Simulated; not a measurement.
**Relaxation of ScCd**

Computed with an electronic-structure code, DFT PBE, scalar-relativistic, plane waves, PAW. Settings: 420 eV cutoff, 12×12×12 k-mesh, Gaussian smearing of 0.10 eV, no spin polarisation.

What was changed in ScHg: Hg → Cd on all its sites, cell and atoms relaxed.

Input:

```yaml
crystal:
  lattice:
    - [3.6203123726, 0.0, 0.0]
    - [0.0, 3.6203123726, 0.0]
    - [0.0, 0.0, 3.6203123726]
  atoms:
    - { symbol: Sc, position: [0.5, 0.5, 0.5] }
    - { symbol: Cd, position: [0.0, 0.0, 0.0] }
basis:
  ecutwfc: 420
kpoints:
  mp_grid: { grid: [12, 12, 12] }
hamiltonian:
  xc: pbe
scf:
  occupations: { method: gaussian, width: 0.1 }
output:
  forces: true
  stress: true
  eigenvalues: true
relax:
  adjacent_minimum: "off"
  f_tol: 0.01
  max_steps: 60
  cell: { stress_tol: 0.1 }
```

F is the free energy. Steps run on the plane waves of an earlier cell, but the last one, and at times one on the way, on a freshly chosen basis, so a repeated geometry can differ a little in energy.

Steps:

```
step F − F(1) (eV) largest force component (eV/Å) V (Å³/atom) P (GPa)
   1         0.0000                           0.000       23.725    -3.77
   2        -0.0340                           0.000       21.761     1.51
   3        -0.0380                           0.000       22.289    -0.17
   4        -0.0381                           0.000       22.234    -0.01
   5        -0.0373                           0.000       22.234    -0.01
```

Relaxed structure:

```yaml
crystal:
  lattice:
    - [3.54284, 0.00000, 0.00000]
    - [0.00000, 3.54284, 0.00000]
    - [0.00000, 0.00000, 3.54284]
  atoms:
    - { symbol: Sc, position: [0.50000, 0.50000, 0.50000] }
    - { symbol: Cd, position: [0.00000, 0.00000, 0.00000] }
```

It takes space group Pm-3m (No. 221, cubic). The conventional cell has a = 3.543 Å, b = 3.543 Å, c = 3.543 Å, α = 90.00°, β = 90.00°, γ = 90.00°. Sc (site symmetry m-3m) has 8 Cd at 3.07 Å as nearest neighbours. Cd (site symmetry m-3m) has 8 Sc at 3.07 Å as nearest neighbours.

The run converged. The run took of the order of 23 core-seconds.